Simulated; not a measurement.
Crystal: CoS.

```xyz
4
Lattice="3.6234 0.0000 0.0000 0.0000 3.6234 0.0000 0.0000 0.0000 5.0129" Properties=species:S:1:pos:R:3 pbc="T T T"
Co    1.8117    1.8117    0.0000
Co    0.0000    0.0000    0.0000
S     0.0000    1.8117    1.1776
S     1.8117    0.0000    3.8353
```

Measurements of this composition are mostly on another form, of space group No. 194.

Alike in all runs: program unnamed; functional PBE; potentials or basis built-in PAW; cutoff 420 eV (not typed: the program's choice for these potentials); k mesh 6 × 6 × 5; occupations fermi-dirac, width 0.05 eV.

Question: Only the start or the spin constraint differs. Which run ends lowest in energy?
A. collinear spin, ferromagnetic start of up to 2.5 μB; fixed moment 5
B. collinear spin, ferromagnetic start of up to 0.5 μB; fixed moment 1
C. collinear spin, ferromagnetic start of up to 2 μB; fixed moment 4
D. collinear spin, ferromagnetic start of up to 1 μB; fixed moment 2
E. collinear spin, program default start; fixed moment 0
F. collinear spin, ferromagnetic start of up to 1.5 μB; fixed moment 3

Answer: B.

| start | free energy over the lowest (meV/atom) | net moment (μB) | site or absolute moments (μB) | gap |
| --- | --- | --- | --- | --- |
| collinear spin, ferromagnetic start of up to 2 μB; fixed moment 4 | 276.0 | 4.00 | Co +1.59; S +0.18 | - |
| collinear spin, ferromagnetic start of up to 3 μB; fixed moment 6 | 623.6 | 6.00 | Co +2.21; S +0.38 | - |
| collinear spin, ferromagnetic start of up to 0.5 μB; fixed moment 1 | 0.0 | 1.00 | Co +0.47; S +0.02 | - |
| collinear spin, ferromagnetic start of up to 2.5 μB; fixed moment 5 | 424.0 | 5.00 | Co +1.92; S +0.26 | - |
| collinear spin, program default start; fixed moment 0 | 15.6 | 0.00 | - | - |
| collinear spin, ferromagnetic start of up to 1 μB; fixed moment 2 | 46.3 | 2.00 | Co +0.84; S +0.07 | - |
| collinear spin, ferromagnetic start of up to 4 μB; fixed moment 8 | 2113.7 | 8.00 | Co +2.59; S +0.56 | - |
| collinear spin, ferromagnetic start of up to 1.5 μB; fixed moment 3 | 149.6 | 3.00 | Co +1.23; S +0.11 | - |

All polarised runs hold their moment fixed, so the table maps the energy against it. A still lower state may exist.

Caveats: the total moment is fixed, so each spin has its own Fermi level; forces of over 1 eV/Å show positions far from the minimum, so gaps and moduli don't describe the material at rest (some runs).

Timing: 8 timed runs behind this (PBE single point; inputs of 4 atoms) needed 4.7 to 8.8 s of wall time each (median 6.1 s), on 2 threads of Intel Xeon Platinum 8259CL (Skylake/Cascade Lake). Launch command: `dft run input.yaml --threads 2 --pin off --max-ram 5632MiB --backend cpu --events-out ev --progress --plain --runs-dir out`. The hosts were shared with other jobs. The program was a development build.
